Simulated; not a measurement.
# SnS — electric field gradients

The cell is a COD entry whose atoms were relaxed with PBE, the cell held.

```
CELL_PARAMETERS angstrom
11.32000 0.00000 0.00000
0.00000 4.05000 0.00000
0.00000 0.00000 4.24200
ATOMIC_POSITIONS crystal
Sn 0.12035 0.25000 0.10796
Sn 0.37965 0.75000 0.60796
Sn 0.62035 0.25000 0.39204
Sn 0.87965 0.75000 0.89204
S 0.85167 0.25000 0.47695
S 0.64833 0.75000 0.97695
S 0.35167 0.25000 0.02305
S 0.14833 0.75000 0.52305
```

Atoms are numbered from 1 in the order listed; like atoms form one site, named after its first atom.

Method: Kohn–Sham DFT, LDA, plane waves and PAW, scalar-relativistic, 420 eV cutoff, Γ-centred 4×11×10 k-points, Fermi–Dirac smearing 0.02 eV.

Conventions: |V_zz| ≥ |V_yy| ≥ |V_xx|, η = (V_xx − V_yy)/V_zz, C_Q = eQV_zz/h.

³³S: I = 3/2, Q = -69.40 mb. Q values from Pyykkö, Mol. Phys. 116, 1328 (2018).

```
site  atoms (order as listed)                               first shell  V_zz (10²¹ V/m²)     η  C_Q (MHz)
  Sn               1, 2, 3, 4    3 S at 2.64–2.70 Å; also 2 S at 3.22 Å            -10.70  0.29          –
   S               5, 6, 7, 8  3 Sn at 2.64–2.70 Å; also 2 Sn at 3.22 Å             -2.88  0.09       4.83
```

Sn has no stable isotope with a ground-state quadrupole moment in the table, so no C_Q is given.

Without spin–orbit coupling (the program notes it for Sn) the gradients can shift by some per cent, and by up to a factor of two, as the program warns.

The run took 54 s of wall time (49 s of CPU time) and 0.9 GiB at its peak, on 1 thread of Intel Xeon Platinum 8488C (Sapphire Rapids) (x86_64; 16 cores open to the job, memory cap 3.0 GiB, no GPU), a shared host with a load of 0.3 a core.
